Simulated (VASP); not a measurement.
Crystal: InBi.

```xyz
4
Lattice="4.9589 0.0000 0.0000 0.0000 4.9589 0.0000 0.0000 0.0000 4.8396" Properties=species:S:1:pos:R:3 pbc="T T T"
In    0.0000    0.0000    0.0000
In    2.4794    2.4794    0.0000
Bi    0.0000    2.4794    1.8962
Bi    2.4794    0.0000    2.9434
```

```yaml
Program: VASP 6.6.1
Task: relaxation of cell and atoms
Functional: LDA
Potentials_or_basis: VASP PAW LDA potentials, release 64 (In_d, Bi_d)
Cutoff: 600 eV
k_mesh: 8 × 8 × 8
Occupations: methfessel-paxton, width 0.1 eV
Spin: no spin polarisation
```

At the start: pressure -2.0 GPa; volume 29.75 Å³/atom.

Q: Where does the relaxation end?

A: Over 13 steps the energy falls by 9.6 meV/atom and the volume is 28.50 Å³/atom (-4.2 %); space group P4/nmm (No. 129, to 0.05 Å).

The path:
| step | energy change (eV) | largest force (eV/Å) | pressure (GPa) | volume (Å³) |
| --- | --- | --- | --- | --- |
| 1 | 0.0000 | 0.0194 | -2.04 | 119.01 |
| 2 | -0.0306 | 0.1382 | 0.82 | 112.59 |
| 3 | -0.0341 | 0.0982 | 0.07 | 114.09 |
| 4 | -0.0364 | 0.0721 | 0.04 | 114.08 |
| 5 | -0.0380 | 0.0402 | 0.03 | 114.05 |
| 6 | -0.0376 | 0.0171 | 0.01 | 113.99 |
| 7 | -0.0384 | 0.0171 | 0.01 | 114.03 |
| 8 | -0.0384 | 0.0147 | 0.02 | 114.03 |
| 9 | -0.0385 | 0.0101 | -0.02 | 114.11 |
| 10 | -0.0385 | 0.0057 | -0.07 | 114.19 |
| 11 | -0.0385 | 0.0054 | -0.08 | 114.17 |
| 12 | -0.0385 | 0.0032 | -0.08 | 114.11 |
| 13 | -0.0386 | 0.0010 | -0.03 | 113.99 |

Final structure:
```xyz
4
Lattice="4.8541 0.0000 0.0000 0.0000 4.8541 0.0000 0.0000 0.0000 4.8378" Properties=species:S:1:pos:R:3 pbc="T T T"
In    0.0000    0.0000    0.0000
In    2.4270    2.4270    0.0000
Bi    0.0000    2.4270    1.9172
Bi    2.4270    0.0000    2.9206
```

Time and hardware: the LDA cell relaxation behind this (4 atoms in its input) needed 20 min of wall time on one MPI rank of Intel Xeon Platinum 8488C (Sapphire Rapids). Launch command: `mpirun -np 1 vasp_std > vasp.out`. The host was shared, so the time is rough.
